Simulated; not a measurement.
**GaP: a line through an energy map**

One table from this session's results is given with a row withheld; the runs are named, their logs left out.

Method: DFT LDA, scalar-relativistic, plane waves, PAW.

17 further runs of the same task are left out: 17 set aside as unsound or not needed.

### Starting point

It takes space group R-3m (No. 166, trigonal). The conventional cell has a = 3.795 Å, b = 3.795 Å, c = 18.901 Å, α = 90.00°, β = 90.00°, γ = 120.00°. Around Ga (site symmetry 3m) lie 3 P at 2.35 Å and 1 Ga at 2.42 Å. Around P (site symmetry 3m) lie 1 P at 2.19 Å and 3 Ga at 2.35 Å.

Coordinates:

```cif
data_structure
_symmetry_space_group_name_H-M 'P 1'
_symmetry_Int_Tables_number 1
_cell_length_a 6.6705
_cell_length_b 6.6705
_cell_length_c 6.6705
_cell_angle_alpha 33.049
_cell_angle_beta 33.049
_cell_angle_gamma 33.049
_cell_volume 78.56
loop_
_atom_site_label
_atom_site_type_symbol
_atom_site_fract_x
_atom_site_fract_y
_atom_site_fract_z
_atom_site_occupancy
Ga1 Ga 0.43598 0.43598 0.43598 1
Ga2 Ga 0.56402 0.56402 0.56402 1
P1 P 0.05804 0.05804 0.05804 1
P2 P 0.94196 0.94196 0.94196 1
```

It goes back to an entry of the Materials Project, which need not be the stable form.

It is the result of an earlier relaxation at this level (volume 19.64 Å³/atom; gap on the mesh: 0.74 eV).

### What is varied

The energy is mapped over two homogeneous strains (x along [1 0 0], y along [1 2 0], z along [0 0 1] of the conventional cell).

- strain +e along x and -e along y: 7 values from −7.00 to 7.00 %
- strain +e along z and -e/2 along x and y: 7 values from −15 to 15 %

Nothing else is relaxed (fractional coordinates fixed). Energies count from the relaxed crystal. Points are written as (first, second).

Set-up of the first run:

input.yaml

```yaml
crystal:
  lattice:
    - [1.9509589271, 1.2286958266, 5.3554173799]
    - [-1.9509589271, 1.2286958266, 5.3554173799]
    - [0.0, -2.4573916532, 5.3554173799]
  atoms:
    - { symbol: Ga, position: [0.4359784395, 0.4359784395, 0.4359784395] }
    - { symbol: Ga, position: [0.5640215605, 0.5640215605, 0.5640215605] }
    - { symbol: P, position: [0.0580350955, 0.0580350955, 0.0580350955] }
    - { symbol: P, position: [0.9419649045, 0.9419649045, 0.9419649045] }
basis:
  ecutwfc: 420
kpoints:
  mp_grid: { grid: [9, 9, 9] }
hamiltonian:
  xc: lda
  pseudopotentials: { kind: paw, paw: { folder: soft_1 } }
scf:
  occupations: { method: gaussian, width: 0.05 }
output:
  forces: true
  stress: true
  eigenvalues: true
  write_density: true
  write_potential: true
  elf: true
  volumetric_format: npy
```

Run with:

```console
$ dft run input.yaml --threads 1 --pin off --max-ram 2048MiB --backend cpu --events-out ev --progress --plain --runs-dir out
```

Steps of the session up to this table: Grid point (−4.67 %, −15 %); Point (−4.67 %, −10 %); Grid point (−4.67 %, −5 %); The run at (−4.67 %, 10 %); Point (−4.67 %, 15 %).

One of the session's tables, all rows but one given; the rest of the session is left out.

```
strain +e along z and -e/2 along x and y (%)  energy (meV/atom)  slope (meV/atom per %)  pressure (GPa)  band gap on the k-mesh (eV)  largest force on an atom (eV/Å)
                                         −15                626                     −94            14.1                         0.00                              7.3
                                         −10                266                     −52             6.5                         0.00                              3.6
                                          −5                 86                     −21             2.3                         0.20                              1.4
                                           0                 39                       2             0.7                         0.38                              0.6
                                           5                  ?                       ?               ?                            ?                                ?
                                          10                221                      31             3.3                         0.00                              1.5
                                          15                395                      38             6.7                         0.00                              1.7
```

Q: Estimate the row for strain +e along z and -e/2 along x and y (%) = 5 from the others.

Worked estimate for «energy (meV/atom)». A straight line through the neighbours (0, 39) and (10, 221) gives 39 + (221 − 39) × (5 − 0) / (10 − 0) = 130; a parabola fitted to 4 rows on both sides gives 93.

As computed: energy (meV/atom): 93; slope (meV/atom per %): 19; pressure (GPa): 1.2; band gap on the k-mesh (eV): 0.03; largest force on an atom (eV/Å): 1.1. In «energy (meV/atom)» the line misses by +37 and the parabola by +0.

Energies count from the relaxed crystal. Rows without a step come from runs not printed here or follow by symmetry. Slopes come from the forces (and the stress, where the cell changes), not from differences of energies.

Limits of these values: A rigid map gives upper bounds: relaxing the other coordinates can only lower a point. Warnings in the runs' records: pseudo functional mismatch.

Run times: 7 timed runs behind this (inputs of 4 atoms) took 18 s to 15 min of wall time each (median 24 s), on one thread of Intel Xeon Platinum 8259CL (Skylake/Cascade Lake). For example: LDA single point (5 runs), 18 to 26 s each; LDA cell relaxation, 39 s. The times give a sense of scale, and aren't a controlled comparison. The hosts were shared, and the program was a development build.
